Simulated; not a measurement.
A 2-atom cell of TlBr started from a crystallographic database, relaxed with r2SCAN+rVV10, was run under altered settings. All numbers are computed, without spin polarisation but where a row says otherwise.

```
CELL_PARAMETERS angstrom
3.94619 0.00000 0.00000
0.00000 3.94619 0.00000
0.00000 0.00000 3.94619
ATOMIC_POSITIONS crystal
Tl 0.00000 0.00000 0.00000
Br 0.50000 0.50000 0.50000
```

The base run's other keys:
```yaml
kpoints:
  mp_grid: { grid: [4, 4, 4] }
hamiltonian:
  xc: pbesol
scf:
  occupations: { method: fixed }
  n_extra_bands: 4
```

It takes 6 iterations with 1213 plane waves at 420 eV and 10 k points, and leaves a mean stress of -0.46 GPa. The gap over this mesh is 1.650 eV.

Outcomes, with energy and stress as changes against the base:

| setting | outcome | ΔF (meV/atom) | Δ mean stress (GPa) | gap on the mesh (eV) | iterations |
| --- | --- | --- | --- | --- | --- |
| scf.mixing.preconditioner: kerker | converged | 0.0 | 0.00 | 1.650 | 6 |
| accuracy: low | converged | 0.0 | 0.00 | 1.650 | 6 |
| kpoints.mp_grid.shift: [0.5, 0.5, 0.5] | converged | -10.3 | -0.18 | 3.042 | 6 |
| basis.ecutwfc: 750 | converged | -1.1 | 0.00 | 1.650 | 6 |
| scf.n_extra_bands: 5000 | refused | – | – | – | – |
| scf.mixing.ndim: 2 | converged | 0.0 | 0.00 | 1.650 | 6 |
| scf.mixing.preconditioner: none | converged | 0.0 | 0.00 | 1.650 | 6 |
| kpoints.mp_grid.grid: [8, 8, 1] | converged, warned | +353 | +2.52 | 1.516 | 7 |
| basis.ecutwfc: 350 | converged, warned | +1.7 | +0.01 | 1.650 | 7 |
| scf.max_iter: 2 | not converged | – | – | – | 2 |
| scf.occupations: cold 0.05 | converged | 0.0 | 0.00 | 1.650 | 6 |
| accuracy: high | converged | 0.0 | 0.00 | 1.650 | 8 |
| hamiltonian.xc: lda | converged | – | -1.62 | 1.591 | 6 |
| hamiltonian.xc: hse6 | refused | – | – | – | – |

A dash marks a value that wasn't obtained or can't be compared. Stress is positive in compression. Its mean hides that meshes of lower symmetry stress the axes unequally.

- kpoints.mp_grid.shift: [0.5, 0.5, 0.5]. The free energy moves by -10.3 meV an atom, the mean stress by -0.18 GPa and the gap on the mesh by +1.393 eV (to 3.042). The gap changes mostly because other points are sampled; a mesh that misses a band edge overestimates it.
- scf.n_extra_bands: 5000. It is rejected at once. Error: inconsistent input (scf.n_extra_bands, basis.ecutwfc, kpoints): n_bands = 5010 exceeds the smallest per-k basis n_pw = 1180 (k-point 5, counted from 0 among those solved) — raise basis.ecutwfc or lower scf.n_extra_bands
- kpoints.mp_grid.grid: [8, 8, 1]. The free energy moves by +353 meV an atom, the mean stress by +2.52 GPa and the gap on the mesh by -0.133 eV (to 1.516). The mesh breaks the crystal's symmetry, so the stress, and any force that symmetry no longer fixes, lose it too. The mesh is too coarse. Warned: symmetry narrowed by mesh.
- basis.ecutwfc: 350. 925 plane waves in place of 1213. The free energy moves by +1.7 meV an atom, the mean stress by +0.01 GPa and the gap on the mesh by +0.001 eV (to 1.650). The basis is too small: these are errors of the cutoff. Warned: cutoff below recommended.
- scf.max_iter: 2. The calculation stopped without meeting its thresholds. It stopped after 2 iterations; the base needs 6. Nothing that it printed is a property of the solid. Error: did not converge after 2 iterations: dr2 = 1.10e-3 (threshold 1.00e-7), under the density mixer `msr1`, which `scf.mixing.algorithm: auto` chose by the deck's other keys (type `scf.mixing.algorithm: msr1` to keep it) […]
- hamiltonian.xc: lda. The mean stress moves by -1.62 GPa and the gap on the mesh by -0.059 eV (to 1.591). It's another functional on the same cell, so totals aren't comparable.
- hamiltonian.xc: hse6. The input is refused before any iteration. Error: YAML parse error: line 12 column 7: hamiltonian.xc: unknown variant `hse6`, expected one of […]

Within 1 meV an atom, 0.1 GPa and 0.005 eV of the base stay: scf.mixing.preconditioner: kerker; accuracy: low; scf.mixing.ndim: 2; scf.mixing.preconditioner: none; scf.occupations: cold 0.05; accuracy: high.

Spin-orbit coupling is left out; in compounds of Pb, Bi, Tl or Hg it can lower a gap by up to about 1 eV, split its edges or invert the bands.

Timing: 13 of the runs behind this (inputs of 2 atoms; 1 unconverged or failed) lasted 0.55 to 1 s of wall time each (median 0.79 s), on 4 threads (processor not recorded). Among them: PBEsol single point, 1 s. Launch command: `dft run input.yaml --threads 4 --pin off --max-ram 3686MiB --backend cpu --events-out ev --progress --plain --runs-dir out`. The program was a development build.
